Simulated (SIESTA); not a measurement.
BaFeO3 under changes of volume

One of the cells (12.993 Å³/atom); the others are scaled copies at fixed shape and fractional positions:

```xyz
5
Lattice="4.0200 0.0000 0.0000 0.0000 4.0200 0.0000 0.0000 0.0000 4.0200" Properties=species:S:1:pos:R:3 pbc="T T T"
Ba    0.0000    0.0000    0.0000
Fe    2.0100    2.0100    2.0100
O     2.0100    0.0000    2.0100
O     0.0000    2.0100    2.0100
O     2.0100    2.0100    0.0000
```

```yaml
Program: SIESTA 5.4.2
Functional: PBEsol
Potentials_or_basis: PseudoDojo 0.4 standard (PBEsol files)
Basis: DZP (energy shift 0.003 Ry; two zetas on semicore shells; d shell added on Ba)
Grid_cutoff: 800 Ry
Energy_shift: 0.003 Ry
k_mesh: 5 × 5 × 5
Occupations: fermi-dirac, width 0.05 eV
Spin: collinear spin, ferromagnetic start
Starting_moments: "[0.0, 3.0, 0.0, 0.0, 0.0] μB"
```

| volume (Å³/atom) | energy over the lowest point (meV/atom) | pressure (GPa) | moment (μB per cell) |
| --- | --- | --- | --- |
| 12.213 | 0.00 | -2.7 | 3.75 |
| 12.473 | 6.78 | -5.7 | 3.76 |
| 12.733 | 18.23 | -8.4 | 3.76 |
| 12.993 | 33.85 | -10.7 | 3.76 |
| 13.253 | ? | ? | ? |
| 13.513 | 75.73 | -14.6 | 3.78 |
| 13.773 | 101.06 | -16.2 | 3.81 |

Question: What does the run at 13.253 Å³/atom give?

Answer: Energy over the lowest point 53.17 meV/atom; pressure -12.9 GPa; moment 3.76 μB per cell.

Worked out: A Birch-Murnaghan fit of order 3 (a polynomial in V^(-2/3)) to the other rows has its minimum at 12.02 Å³/atom, just outside them, with B0 = V·E''(V) = 168 GPa and B' = 4.9. It gives 53.18 meV/atom at 13.253 Å³/atom, against the run's 53.17, and -dE/dV = -12.9 GPa, against -12.9. A parabola through the other rows of the moment, of slope 0.0467 μB per Å³/atom there, gives 3.77 μB, against the run's 3.76.

Energies are extrapolated to zero smearing.

Caveats: this set's barium file shifts pressures by up to 1 GPa against other sets; short orbitals over semicore shells can move pressures by several GPa; the basis of atomic orbitals isn't converged, which shifts pressures, moduli and gaps; a cell with one magnetic atom can't hold antiferromagnetic order, which such compounds often take.

Timing: 7 timed runs behind this (PBEsol single point; inputs of 5 atoms) took 2.8 to 3.5 min of wall time each (median 3.1 min), on one thread of Arm Neoverse V2. Launch command of the longest: `siesta < BaFeO3.fdf > BaFeO3.out 2>&1`. The hosts were shared with other jobs, which can slow a run.
